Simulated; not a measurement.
Input deck for the program, then the block of the output on the nuclei.

The cell is a measured structure from the Crystallography Open Database (COD).

```yaml
crystal:
  lattice:
    - [5.059, 0.0, 0.0]
    - [0.0, 5.2097, 0.0]
    - [-0.7450854049, 0.0, 5.122394892]
  atoms:
    - { symbol: Zr, position: [0.2753, 0.0365, 0.2101] }
    - { symbol: Zr, position: [0.7247, 0.5365, 0.2899] }
    - { symbol: Zr, position: [0.7247, 0.9635, 0.7899] }
    - { symbol: Zr, position: [0.2753, 0.4635, 0.7101] }
    - { symbol: O, position: [0.0827, 0.3585, 0.3176] }
    - { symbol: O, position: [0.9173, 0.8585, 0.1824] }
    - { symbol: O, position: [0.9173, 0.6415, 0.6824] }
    - { symbol: O, position: [0.0827, 0.1415, 0.8176] }
    - { symbol: O, position: [0.4436, 0.7595, 0.4903] }
    - { symbol: O, position: [0.5564, 0.2595, 0.0097] }
    - { symbol: O, position: [0.5564, 0.2405, 0.5097] }
    - { symbol: O, position: [0.4436, 0.7405, 0.9903] }
kpoints:
  mp_grid: { grid: [4, 4, 4] }
scf:
  occupations: { method: fermi_dirac, width: 0.02 }
hamiltonian:
  xc: pbe
  pseudopotentials: { kind: paw, frozen_core: stored }
output:
  forces: true
  stress: true
  populations: true
  efg: { quadrupole_moments_barn: { Zr: -0.176, O: -0.02558 } }
```

```sh
dft run input.yaml --threads 1 --pin off --max-ram 3072MiB --backend cpu --events-out ev --progress --plain --runs-dir out
```

Of the output, the block on the nuclei alone is shown; the set-up, the SCF iterations, energies, forces and stress are cut. One atom of each set with nearly equal values is shown.

```
--- PAW observables at the nuclei: V_zz in 10²¹ V/m², potentials from the cell's mean, atoms counted from 1 ---
  atom   1  Zr V_zz =    +7.474865   η = 0.4344   by run symmetry: allowed   C_q = -31.8105 MHz
            electrostatic potential = -5926.398257 V   contact ρ = none
  atom   5  O  V_zz =    +1.656136   η = 0.7266   by run symmetry: allowed   C_q = -1.0244 MHz
            electrostatic potential = -628.593449 V   contact ρ = none
  atom   9  O  V_zz =    -1.317199   η = 0.5149   by run symmetry: allowed   C_q = +0.8147 MHz
            electrostatic potential = -628.161090 V   contact ρ = none
```

Hardware: 1 thread of Intel Xeon Platinum 8488C (Sapphire Rapids) (x86_64; 16 cores open to the job, memory cap 3.0 GiB, no GPU), a shared host with a load of 0.4 a core. Wall time 14 s, CPU time 14 s, peak memory 0.52 GiB.

At this cell the PBE pressure is 11 GPa, so with PBE the cell would grow if it were relaxed. The entry's cell may itself be off. The largest force is 0.3 eV/Å, so the atoms aren't at the calculated equilibrium and relaxing them would move these values. Without spin–orbit coupling (the program notes it for Zr) the gradients can shift by some per cent, and by up to a factor of two, as the program warns.
